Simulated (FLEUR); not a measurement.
# AgI (Iodargyrite) (P6_3mc) in FLEUR: notebook

One crystal, AgI (Iodargyrite), is run at these levels: PBEsol; tasks: equation of state.

All numbers are computed with FLEUR MaX-R8.1 (later development tree); they aren't measurements. Logs are shortened: lines on timing, memory, paths and dates and some standing lists are left out, and cuts for length are marked.

## (1) Starting point

Symmetry: P6_3mc, No. 186, hexagonal system. Conventional cell: a = 4.590 Å, b = 4.590 Å, c = 7.520 Å, α = 90.00°, β = 90.00°, γ = 120.00°. I (site symmetry 3m) is surrounded by 4 Ag at 2.78 to 2.82 Å. Around Ag (site symmetry 3m) lie 4 I at 2.78 to 2.82 Å.

## (2) Equation of state, PBEsol, 32.24 Å³/atom (volume scaled by 0.94)

inp.xml reads:

```xml
<?xml version="1.0" encoding="UTF-8" standalone="no"?>
<fleurInput fleurInputVersion="0.39">
   <comment>
      AgI                                                                                                 
   </comment>
   <calculationSetup>
      <cutoffs Kmax="4.38" Gmax="13.6" GmaxXC="13.6" numbands="0"/>
      <scfLoop itmax="60" minDistance="0.00001" maxIterBroyd="15" imix="Anderson" alpha="0.05" precondParam="0.0" spinf="2.0" sdNocoIR="T"/>
      <coreElectrons ctail="T" frcor="F" kcrel="0" coretail_lmax="0"/>
      <xcFunctional name="PBEs" relativisticCorrections="F"/>
      <magnetism jspins="1"/>
      <soc l_soc="F" theta="0.0" phi="0.0" spav="F"/>
      <expertModes spex="0" secvar="F"/>
      <geometryOptimization l_f="F" forcealpha="1.0" forcemix="BFGS" epsdisp="0.00001" epsforce="0.00001"/>
      <ldaU l_linMix="F" mixParam="0.05" spinf="1.0"/>
   </calculationSetup>
   <cell>
      <bzIntegration valenceElectrons="84.0" mode="hist" fermiSmearingEnergy="0.00183747">
         <kPointListSelection listName="default-1"/>
         <!-- k-points included here -->
         <xi:include xmlns:xi="http://www.w3.org/2001/XInclude" href="kpts.xml"> </xi:include>
      </bzIntegration>
      <!-- symmetry operations included here -->
      <xi:include xmlns:xi="http://www.w3.org/2001/XInclude" href="sym.xml"> </xi:include>
      <bulkLattice scale="0.9795861087">
         <bravaisMatrix>
            <row-1>    8.6738429119139990     0.0000000000000000     0.0000000000000000</row-1>
            <row-2>   -4.3369214559569995     7.5117683102087209     0.0000000000000000</row-2>
            <row-3>    0.0000000000000000     0.0000000000000000    14.2107404569919975</row-3>
         </bravaisMatrix>
      </bulkLattice>
   </cell>
   <atomSpecies>
      <species name="Iodine (I)" element="I" atomicNumber="53">
[... 16 lines left out ...]
      <species name="Silver (Ag)" element="Ag" atomicNumber="47">
         <mtSphere radius="2.49" gridPoints="847" logIncrement="0.015"/>
         <atomicCutoffs lmax="10" lnonsphr="10"/>
         <electronConfig flipSpins="F">
            <coreConfig>(1s1/2) (2s1/2) (2p1/2) (2p3/2) (3s1/2) (3p1/2) (3p3/2) (3d3/2) (3d5/2)</coreConfig>
            <valenceConfig>(4s1/2) (4p1/2) (4p3/2) (5s1/2) (4d3/2) (4d5/2)</valenceConfig>
            <stateOccupation state="(5s1/2)" spinUp="0.500000" spinDown="0.500000"/>
         </electronConfig>
         <energyParameters s="5" p="5" d="4" f="4"/>
         <lo type="SCLO" l="0" n="4" eDeriv="0"/>
         <lo type="SCLO" l="1" n="4" eDeriv="0"/>
         <lo type="SCLO" l="1" n="4" eDeriv="1"/>
         <lo type="SCLO" l="2" n="4" eDeriv="2"/>
         <lo type="SCLO" l="3" n="4" eDeriv="2"/>
      </species>
   </atomSpecies>
   <atomGroups>
      <atomGroup species="Iodine (I)">
         <relPos label="                   1">1.000/3.000 -1.000/3.000 1.000/2.000</relPos>
         <relPos label="                   2">-1.000/3.000 1.000/3.000 .0000000000</relPos>
         <force calculate="T" relaxXYZ="TTT"/>
      </atomGroup>
      <atomGroup species="Silver (Ag)">
         <relPos label="                   3">1.000/3.000 -1.000/3.000 .1300000000</relPos>
         <relPos label="                   4">-1.000/3.000 1.000/3.000 -.3700000000</relPos>
         <force calculate="T" relaxXYZ="TTT"/>
      </atomGroup>
   </atomGroups>
   <output dos="F" band="F" slice="F">
      <checks vchk="F" cdinf="F"/>
      <bandDOS minEnergy="-.5*Htr" maxEnergy="0.5*Htr" sigma="0.015" storeEVData="T"/>
      <vacuumDOS vacdos="F" integ="F" star="F" nstars="0" locx1="0.0" locy1="0.0" locx2="0.0" locy2="0.0" nstm="0" tworkf="0.0"/>
      <unfoldingBand unfoldBand="F" supercellX="1" supercellY="1" supercellZ="1"/>
      <plotting iplot="0" polar="F">
         <plot TwoD="T" vec1="  1.0  0.0  0.0" vec2="  0.0  1.0  0.0" vec3="  0.0  0.0  1.0" zero="  0.0  0.0  0.0" file="plot"/>
      </plotting>
      <chargeDensitySlicing numkpt="0" minEigenval="0.0" maxEigenval="0.0" nnne="0" pallst="F"/>
      <specialOutput eonly="F"/>
      <moessbauerParams electricFieldGradient="T" isomerShift="T" coreHyperfine="T" valenceHyperfine="T"/>
      <magneticCircularDichroism mcd="F" energyLo="-10.0" energyUp="0.0"/>
   </output>
  <!-- We include the file relax.xml here to enable relaxations (see documentation) -->
  <xi:include xmlns:xi="http://www.w3.org/2001/XInclude" href="relax.xml"> <xi:fallback/> </xi:include>
</fleurInput>
```

Potentials or basis: all-electron, FLAPW.

The run is started by

```console
$ inpgen -f crystal.txt -profile fastHighL
$ # inp.xml edited to the form shown
$ mpirun -n 4 fleur_MPI -pe_per_kpt 1
```

What it wrote:

```text
Welcome to FLEUR        (www.flapw.de)
      MaX-Release 8.1          (www.max-centre.eu)

 ========== k-point set info ==========
 Selected k-point list: default-1
 k-point list type: mesh
 7 x 7 x 4
 Number of k points: 24

 ------------Calculation Setup---------------------------
 Number of MPI-tasks      :            4
 Number of PE/node        :            4
 Number of OMP-threads    :            1
 Using exactly            1  PE per kpt
 k-points in parallel     :            4
 pe's per k-point         :            1
 No of k-point loops      :            6
 Using exactly            1  PE per kpt
 Using exactly            1  PE per kpt
 Using exactly            1  PE per kpt
 Eigenvalue solver        :       lapack
 Number of basis functions:         1413
 Approximate size of matrices (H+S) per k-point:         0.060 GB
 --------------------------------------------------------
 Iteration:     1   Distance:       5.63246786 me/bohr^3
 Iteration:     2   Distance:       5.08485850 me/bohr^3
 Iteration:     3   Distance:       3.05247320 me/bohr^3
 Iteration:     4   Distance:       1.16684448 me/bohr^3
 Iteration:     5   Distance:       0.54354519 me/bohr^3
 Iteration:     6   Distance:       0.06543109 me/bohr^3
 Iteration:     7   Distance:       0.06154235 me/bohr^3
 Iteration:     8   Distance:       0.01674698 me/bohr^3
 Iteration:     9   Distance:       0.00515313 me/bohr^3
 Iteration:    10   Distance:       0.00341630 me/bohr^3
 Iteration:    11   Distance:       0.00056896 me/bohr^3
 Iteration:    12   Distance:       0.00018353 me/bohr^3
 Iteration:    13   Distance:       0.00021106 me/bohr^3
 Iteration:    14   Distance:       0.00002353 me/bohr^3
 Iteration:    15   Distance:       0.00000463 me/bohr^3

 ********************************************************************
 Run finished successfully
 Stop message:
   all done
 ********************************************************************
```

Wall time 1.9 min (4 MPI ranks of Intel Xeon 6975P-C (Granite Rapids), shared host).

What came out:

- Free energy: -676520.4023 eV
- Band gap on the k mesh: 1.24 eV, direct
- Valence electrons inside the program's atomic spheres: I 19.73; Ag 17.72 (radii I 2.24, Ag 2.49 bohr)

Caveat: spin-orbit coupling is left out, which moves the levels of the heavy elements.

## (3) Equation of state, PBEsol, 32.93 Å³/atom (volume scaled by 0.96)

Changes to inp.xml since step 2:

```diff
@@ -24,3 +24,3 @@
       <xi:include xmlns:xi="http://www.w3.org/2001/XInclude" href="sym.xml"> </xi:include>
-      <bulkLattice scale="0.9795861087">
+      <bulkLattice scale="0.9864848297">
          <bravaisMatrix>
```

Potentials or basis: all-electron, FLAPW.

The run is started by

```console
$ inpgen -f crystal.txt -profile fastHighL
$ # inp.xml edited to the form shown
$ mpirun -n 4 fleur_MPI -pe_per_kpt 1
```

It took 2 min on 4 MPI ranks of Intel Xeon 6975P-C (Granite Rapids), shared host.

It converged, with:

```yaml
Free_energy: -676520.4212 eV
Band_gap_on_the_k_mesh: 1.24 eV, direct
Valence_electrons_inside_the_program's_atomic_spheres: I 19.72; Ag 17.71 (radii I 2.24, Ag 2.49 bohr)
```

Caveat: spin-orbit coupling is left out, which moves the levels of the heavy elements.

## (4) Equation of state, PBEsol, 33.62 Å³/atom (volume scaled by 0.98)

Changes to inp.xml since step 3:

```diff
@@ -24,3 +24,3 @@
       <xi:include xmlns:xi="http://www.w3.org/2001/XInclude" href="sym.xml"> </xi:include>
-      <bulkLattice scale="0.9864848297">
+      <bulkLattice scale="0.9932883884">
          <bravaisMatrix>
```

The run is started by

```console
$ inpgen -f crystal.txt -profile fastHighL
$ # inp.xml edited to the form shown
$ mpirun -n 4 fleur_MPI -pe_per_kpt 1
```

Run time: 2.1 min. Hardware: 4 MPI ranks of Intel Xeon 6975P-C (Granite Rapids), shared host.

It converged, with:

| Property | Result |
| --- | --- |
| Free energy | -676520.4265 eV |
| Band gap on the k mesh | 1.24 eV, direct |
| Valence electrons inside the program's atomic spheres | I 19.71; Ag 17.69 (radii I 2.24, Ag 2.49 bohr) |

Caveat: spin-orbit coupling is left out, which moves the levels of the heavy elements.

## (5) Equation of state, PBEsol, 34.30 Å³/atom

Changes to inp.xml since step 4:

```diff
@@ -24,3 +24,3 @@
       <xi:include xmlns:xi="http://www.w3.org/2001/XInclude" href="sym.xml"> </xi:include>
-      <bulkLattice scale="0.9932883884">
+      <bulkLattice scale="1.0000000000">
          <bravaisMatrix>
```

The run is started by

```console
$ inpgen -f crystal.txt -profile fastHighL
$ # inp.xml edited to the form shown
$ mpirun -n 4 fleur_MPI -pe_per_kpt 1
```

Run time: 2.4 min. Hardware: 4 MPI ranks of Intel Xeon 6975P-C (Granite Rapids), shared host.

Results (log left out):

```yaml
Free_energy: -676520.4199 eV
Band_gap_on_the_k_mesh: 1.24 eV, direct
Valence_electrons_inside_the_program's_atomic_spheres: I 19.71; Ag 17.68 (radii I 2.24, Ag 2.49 bohr)
```

Caveat: spin-orbit coupling is left out, which moves the levels of the heavy elements.

## (6) Equation of state, PBEsol, 34.99 Å³/atom (volume scaled by 1.02)

Changes to inp.xml since step 5:

```diff
@@ -24,3 +24,3 @@
       <xi:include xmlns:xi="http://www.w3.org/2001/XInclude" href="sym.xml"> </xi:include>
-      <bulkLattice scale="1.0000000000">
+      <bulkLattice scale="1.0066227096">
          <bravaisMatrix>
```

Potentials or basis: all-electron, FLAPW.

The run is started by

```console
$ inpgen -f crystal.txt -profile fastHighL
$ # inp.xml edited to the form shown
$ mpirun -n 4 fleur_MPI -pe_per_kpt 1
```

It took 2.2 min on 4 MPI ranks of Intel Xeon 6975P-C (Granite Rapids), shared host.

It converged, with:

| Property | Result |
| --- | --- |
| Free energy | -676520.4032 eV |
| Band gap on the k mesh | 1.24 eV, direct |
| Valence electrons inside the program's atomic spheres | I 19.70; Ag 17.66 (radii I 2.24, Ag 2.49 bohr) |

Caveat: spin-orbit coupling is left out, which moves the levels of the heavy elements.

## (7) Equation of state, PBEsol, 35.67 Å³/atom (volume scaled by 1.04)

Changes to inp.xml since step 6:

```diff
@@ -24,3 +24,3 @@
       <xi:include xmlns:xi="http://www.w3.org/2001/XInclude" href="sym.xml"> </xi:include>
-      <bulkLattice scale="1.0066227096">
+      <bulkLattice scale="1.0131594038">
          <bravaisMatrix>
```

The run is started by

```console
$ inpgen -f crystal.txt -profile fastHighL
$ # inp.xml edited to the form shown
$ mpirun -n 4 fleur_MPI -pe_per_kpt 1
```

Wall time 2.7 min (4 MPI ranks of Intel Xeon 6975P-C (Granite Rapids), shared host).

The run converged. Its results:

```
Free energy                                           : -676520.3772 eV
Band gap on the k mesh                                : 1.24 eV, direct
Valence electrons inside the program's atomic spheres : I 19.70; Ag 17.65 (radii I 2.24, Ag 2.49 bohr)
```

Caveat: spin-orbit coupling is left out, which moves the levels of the heavy elements.

## (8) Equation of state, PBEsol, 36.36 Å³/atom (volume scaled by 1.06)

Changes to inp.xml since step 7:

```diff
@@ -24,3 +24,3 @@
       <xi:include xmlns:xi="http://www.w3.org/2001/XInclude" href="sym.xml"> </xi:include>
-      <bulkLattice scale="1.0131594038">
+      <bulkLattice scale="1.0196128224">
          <bravaisMatrix>
```

The run is started by

```console
$ inpgen -f crystal.txt -profile fastHighL
$ # inp.xml edited to the form shown
$ mpirun -n 4 fleur_MPI -pe_per_kpt 1
```

Run time: 2.9 min. Hardware: 4 MPI ranks of Intel Xeon 6975P-C (Granite Rapids), shared host.

It converged, with:

```
Free energy                                           : -676520.3433 eV
Band gap on the k mesh                                : 1.24 eV, direct
Valence electrons inside the program's atomic spheres : I 19.70; Ag 17.64 (radii I 2.24, Ag 2.49 bohr)
```

Caveat: spin-orbit coupling is left out, which moves the levels of the heavy elements.

## (9) Equation of state, PBEsol

Potentials or basis: all-electron, FLAPW.

No new run: the results of the series are fitted here.

What came out:

* Equilibrium volume: 33.57 Å³/atom
* Bulk modulus at fixed shape and positions: 34 GPa
* Pressure derivative of the bulk modulus: 5.4

Energy against volume, from the lowest point:
| volume (Å³/atom) | energy (meV/atom) |
| --- | --- |
| 32.243 | 6.04 |
| 32.929 | 1.32 |
| 33.616 | 0.00 |
| 34.302 | 1.64 |
| 34.988 | 5.83 |
| 35.674 | 12.32 |
| 36.360 | 20.80 |

Caveat: the cell was scaled at fixed shape and fractional positions, which overstates the stiffness of a crystal with free parameters, most of all of layers and chains. The run has no spin-orbit coupling, so splittings on I are missing.
